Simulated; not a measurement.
YbS:

```
Yb S
1.0
     0.00000    2.83850    2.83850
     2.83850    0.00000    2.83850
     2.83850    2.83850    0.00000
Yb S
1 1
Direct
  0.50000 0.50000 0.50000
  0.00000 0.00000 0.00000
```

Base run:

| Item | Value |
| --- | --- |
| Program | unnamed code |
| Functional | LDA |
| Potentials or basis | built-in PAW |
| Cutoff | 420 eV |
| Density cutoff | 1680 eV |
| k mesh | 6 × 6 × 6 |
| Occupations | fermi-dirac, width 0.05 eV |
| Spin | non-collinear spin, ferromagnetic start, spin-orbit coupling |
| Starting moments | [[0.0, 0.0, 1.0], [0.0, 0.0, 0.0]] μB |

Its results: band gap on the k mesh none (metal or under the smearing width); pressure -9.6 GPa; net moment 0.00 μB per cell.

The run is repeated on the same cell with these changes: functional from LDA to PBEsol. What comes out?

Band gap on the k mesh none (metal or under the smearing width); pressure -7.3 GPa; net moment 0.00 μB per cell.

PBEsol binds less tightly than LDA, so the same cell stands under more pressure.

Caveats: without U or exact exchange the f levels are misplaced, which can close gaps and shift moments and volumes; the PAW data sets come from PBE, with cores solved anew for the run's functional, which leaves a small shift of forces and pressure.

Not every run made on this cell is shown here.

Wall-clock times with 2 atoms in the input: PBEsol band structure with spin-orbit coupling, 38 s on 2 threads of Arm Neoverse V2; LDA band structure with spin-orbit coupling, 38 s on 2 threads of Arm Neoverse V1. Each time covers all that its run computed. The hosts were shared, so the times are rough. The program was a development build.
